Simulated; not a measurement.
The system is MgSe.

```
Se Mg
1.0
     0.00000    2.96893    2.96893
     2.96893    0.00000    2.96893
     2.96893    2.96893    0.00000
Se Mg
1 1
Direct
  0.75000 0.75000 0.75000
  0.00000 0.00000 0.00000
```

The cell comes from a database or a generator and needn't be the stable form of this composition.

Base run:

| Item | Value |
| --- | --- |
| Program | unnamed code |
| Functional | HSE06 |
| Potentials or basis | built-in PAW |
| Cutoff | 420 eV (not typed: the program's choice for these potentials) |
| k mesh | 6 × 6 × 6 |
| Occupations | fermi-dirac, width 0.05 eV |
| Spin | no spin polarisation |

Its results: band gap on the k mesh 3.64 eV, direct; pressure 0.4 GPa.

**Question.** The run is repeated on the same cell with these changes: functional from HSE06 to PBE0. What comes out?

**Answer.** Band gap on the k mesh 4.29 eV, direct; pressure 0.4 GPa.

Caveats: the PAW data sets come from PBE, with cores solved anew for the run's functional, which leaves a small shift of forces and pressure; the thresholds are loose for stress.

Wall time of the runs with 2 atoms in the input: PBE0 band structure, 54 s; HSE06 band structure, 73 s. They ran on one NVIDIA H100 GPU, with 2 threads of AMD EPYC 7R13 (Zen 3). Each time covers all that its run computed. The hosts were shared with other jobs. The program was a development build.
